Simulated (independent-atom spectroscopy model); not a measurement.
## Sm₂TeO₂: ion backscattering

Material: Sm₂TeO₂, density 7.556 g/cm³ (from a cell in the Crystallography Open Database). Simulated ion backscattering from a thin film (Rutherford cross sections with L'Ecuyer screening, mean atomic weights, no energy loss or resonances); ideal resolution, and atoms about as light as the ion give no peak.

Conditions: 2 MeV ⁴He ions, scattering angle 150°.

| energy (keV) | assignment | relative intensity | kinematic factor | cross section (b/sr) |
| --- | --- | --- | --- | --- |
| 770 | O | 1.5 | 0.3848 | 0.0850 |
| 1779 | Te | 35.2 | 0.8895 | 3.98 |
| 1811 | Sm | 100.0 | 0.9054 | 5.64 |

Problem. How do the shares of the listed intensity compare with the atomic fractions?

Solution. Sm: 73.1 % of the intensity, 40.0 % of the atoms; Te: 25.8 % of the intensity, 20.0 % of the atoms; O: 1.1 % of the intensity, 40.0 % of the atoms. The Rutherford cross section grows roughly as Z².
